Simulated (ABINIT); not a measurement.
SnS2 (Berndtite-2T), 3 atoms in the cell. It takes space group P-3m1 (No. 164, trigonal). Conventional cell: a = 3.639 Å, b = 3.639 Å, c = 5.868 Å, α = 90.00°, β = 90.00°, γ = 120.00°. Sn (site symmetry -3m) is surrounded by 6 S at 2.56 Å. S (site symmetry 3m) has 3 Sn at 2.56 Å as nearest neighbours. 

```yaml
Program: ABINIT 10.8.3 (patched build)
Task: one-shot levels of the hybrid PBE0-1/3
Functional: PBE
Potentials_or_basis: PseudoDojo NC SR PBE v0.4.1 standard
Cutoff: 980 eV
k_mesh: 5 × 5 × 3
Occupations: fixed
Spin: no spin polarisation
Bands_in_the_sums: 21
One-shot_functional: PBE0-1/3
```

Potentials or basis: PseudoDojo NC SR PBE v0.4.1 standard.

Command:

```sh
$ abinit run.abi > log 2>&1
```

Hardware: 1 thread of Arm Neoverse V2 (shared host).

Estimate the wall time of this run.

Run time: 2.9 min on 1 thread of Arm Neoverse V2 (shared host), peak memory 0.47 GiB. Counts: scf iterations 14, k points 12, bands 25, plane waves 4704.
